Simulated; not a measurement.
The system is SiB6.

```
Si B
1.0
     4.13000    0.00000    0.00000
     0.00000    4.13000    0.00000
     0.00000    0.00000    4.13000
Si B
1 6
Direct
  0.00000 0.00000 0.00000
  0.50000 0.50000 0.79000
  0.50000 0.50000 0.21000
  0.50000 0.79000 0.50000
  0.79000 0.50000 0.50000
  0.50000 0.21000 0.50000
  0.21000 0.50000 0.50000
```

Base run:

- Program: an electronic-structure code
- Functional: PBEsol
- Potentials or basis: built-in PAW
- Cutoff: 420 eV
- Density cutoff: 1680 eV
- k mesh: 7 × 7 × 7
- Occupations: fermi-dirac, width 0.05 eV
- Spin: no spin polarisation

Its results: band gap on the k mesh 0.48 eV, indirect (least direct gap 1.43 eV); pressure 1.7 GPa; largest force 2.625 eV/Å.

Q: After a change of settings the same cell gave: band gap on the k mesh 0.52 eV, indirect (least direct gap 1.47 eV); pressure -1.9 GPa; largest force 2.351 eV/Å. Which change was it?
A. functional from PBEsol to LDA
B. occupations from fermi-dirac, width 0.05 eV to gaussian, width 0.05 eV
C. functional from PBEsol to r2SCAN; cutoff from 420 eV to 500 eV; density cutoff from 1680 eV to 2000 eV
D. functional from PBEsol to RPBE

A: A.

LDA binds more tightly than PBEsol, so the same cell stands under less pressure.

Caveats: odd divisions of the mesh miss points on the zone boundary, where band edges often lie, so the gap on the mesh can be too wide; the PAW data sets come from PBE, with cores solved anew for the run's functional, which leaves a small shift of forces and pressure; forces of over 1 eV/Å show positions far from the minimum, so gaps and moduli don't describe the material at rest; the density of states is complete only up to the lowest level of the last band computed.

Not every run made on this cell is shown here.

Cost: 11 timed runs behind this (inputs of 7 atoms) took 0.47 to 5.5 s of wall time each (median 2.6 s), on 4 threads of various Arm Neoverse processors. Among them: PBE single point, 0.47 s; PBEsol single point, 0.48 s; PBEsol+D3(BJ) band structure, 1.2 s. Launch command of the longest: `dft run input.yaml --threads 4 --pin off --max-ram 11264MiB --backend cpu --events-out ev --progress --plain --runs-dir out`. Each time covers all that its run computed. The hosts were shared with other jobs. The program was a development build.
